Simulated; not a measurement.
## Rb₂PdC₂: reading a single point

```xyz
5
Lattice="2.7177 4.7072 0.0000 -2.7177 4.7072 0.0000 0.0000 0.0000 5.3651" Properties=species:S:1:pos:R:3 pbc="T T T"
C     0.0000    0.0000    2.0436
C     0.0000    0.0000    3.3215
Rb   -0.0003    3.1383    1.4888
Rb    0.0003    6.2761    3.8763
Pd    0.0000    0.0000    0.0000
```

Method: PBE, no spin polarisation; PAW, plane waves to 420 eV, 6×6×5 Γ-centred mesh, fermi-dirac occupations (width 0.1 eV), atoms fixed.

Stress: The pressure is -0.9 GPa (compression positive), so with the atoms held at these fractions the cell would first shrink. The principal stresses -3.0, 0.1, 0.1 GPa differ, so its shape would change too.
Forces: The largest is on C1 (and as large on other atoms): 0.17 eV/Å, components (0.00, 0.00, 0.17). It makes 0° with the line to a nearest neighbour, C2 at 1.28 Å, pointing towards it.
Formation energy: 0.03 eV an atom against the elements' usual phases (free molecules for gases, crystals otherwise, with no correction for O₂ or N₂), too near zero to call. Relaxing would lower it.
Electronic structure: The gap is 1.62 eV, direct at the points sampled.

Origin: a database entry at a rescaled volume. Caveats: the mesh misses a band edge that the path finds.

Timing: the run behind this (5 atoms in its input) needed 40 s of wall time on one thread (processor not recorded). The program was a development build.
